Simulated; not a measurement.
SF6 on the (100) surface of W, space group Im-3m (No. 229) (top face towards +c; held atoms: 1, 2, 3, 4, 5, 6, 7, 8), one molecule per 39.9 Å². Starting structure (random tilt, lowest atom F over a hollow over W site; the molecule's atoms stand last):

```yaml
crystal:
  lattice:
    - [6.31875, 0.00000, 0.00000]
    - [0.00000, 6.31875, 0.00000]
    - [0.00000, 0.00000, 25.76336]
  atoms:
    - { symbol: W, position: [0.25000, 0.75000, 0.31052] }
    - { symbol: W, position: [0.25000, 0.25000, 0.31052] }
    - { symbol: W, position: [0.75000, 0.75000, 0.31052] }
    - { symbol: W, position: [0.75000, 0.25000, 0.31052] }
    - { symbol: W, position: [0.50000, 0.50000, 0.37183] }
    - { symbol: W, position: [0.50000, 0.00000, 0.37183] }
    - { symbol: W, position: [0.00000, 0.50000, 0.37183] }
    - { symbol: W, position: [0.00000, 0.00000, 0.37183] }
    - { symbol: W, position: [0.75000, 0.25000, 0.43610] }
    - { symbol: W, position: [0.75000, 0.75000, 0.43610] }
    - { symbol: W, position: [0.25000, 0.25000, 0.43610] }
    - { symbol: W, position: [0.25000, 0.75000, 0.43610] }
    - { symbol: W, position: [0.00000, 0.00000, 0.49115] }
    - { symbol: W, position: [0.00000, 0.50000, 0.49115] }
    - { symbol: W, position: [0.50000, 0.00000, 0.49115] }
    - { symbol: W, position: [0.50000, 0.50000, 0.49115] }
    - { symbol: S, position: [0.67808, 0.25911, 0.60806] }
    - { symbol: F, position: [0.60910, 0.01905, 0.60522] }
    - { symbol: F, position: [0.74707, 0.49918, 0.61090] }
    - { symbol: F, position: [0.44875, 0.32847, 0.59051] }
    - { symbol: F, position: [0.90742, 0.18976, 0.62561] }
    - { symbol: F, position: [0.75000, 0.25000, 0.54937] }
    - { symbol: F, position: [0.60619, 0.26822, 0.66676] }
```

Level of theory: DFT PBE+D3(BJ), scalar-relativistic, plane waves, PAW. Settings: cutoff 420 eV, Γ-centred mesh 3×3×1 on the computed 23-atom cell, Gaussian smearing of 0.10 eV; no spin polarisation. The cell repeats along c with a dipole correction in the vacuum.

E_ads is per molecule, from the clean relaxed slab and the free relaxed molecule; negative means bound; no zero-point or thermal terms, forces under 0.04 eV/Å, and the free molecule is spin-polarised where open-shell. Heights count from the highest slab atom.

**Question.** What does it relax to?

**Answer.** E_ads = -6.42 eV; the molecule splits into F + F + F + SF3. Final structure after 25 steps:

```
CELL_PARAMETERS angstrom
6.31875 0.00000 0.00000
0.00000 6.31875 0.00000
0.00000 0.00000 25.76336
ATOMIC_POSITIONS crystal
W 0.25000 0.75000 0.31052
W 0.25000 0.25000 0.31052
W 0.75000 0.75000 0.31052
W 0.75000 0.25000 0.31052
W 0.50000 0.50000 0.37183
W 0.50000 0.00000 0.37183
W 0.00000 0.50000 0.37183
W 0.00000 0.00000 0.37183
W 0.74402 0.25019 0.43552
W 0.75560 0.74794 0.43541
W 0.25526 0.25001 0.43486
W 0.24559 0.75175 0.43499
W 0.99785 0.02373 0.49049
W 0.00698 0.47534 0.49071
W 0.50604 0.96801 0.49535
W 0.48916 0.53037 0.49570
S 0.68940 0.24910 0.61223
F 0.50059 0.99290 0.57258
F 0.80992 0.43498 0.64167
F 0.48964 0.50117 0.57260
F 0.81527 0.06587 0.64121
F 0.00868 0.25044 0.55636
F 0.49886 0.24576 0.65196
```

Each end is the local minimum that its start leads to. The pieces were run without spin polarisation.

Spin polarisation was left out, and a magnetic state may lie lower.

Wall time of the runs, where recorded: PBE+D3(BJ) cell relaxation, 1.4 s on 4 threads; PBE+D3(BJ) single point (3 runs, 7 to 23 atoms), 1.8 to 8.5 s each on 8 threads; PBE+D3(BJ) relaxation (4 runs, 7 to 23 atoms), 11 s to 3.7 min each on 4 to 8 threads. They ran on Intel Xeon 6975P-C (Granite Rapids). Launch command of the longest: `dft run input.yaml --threads 8 --pin off --max-ram 20480MiB --backend cpu --events-out ev --progress --plain --runs-dir out`. Each time covers all that its run computed. The hosts were shared, so the times are rough. The program was a development build.
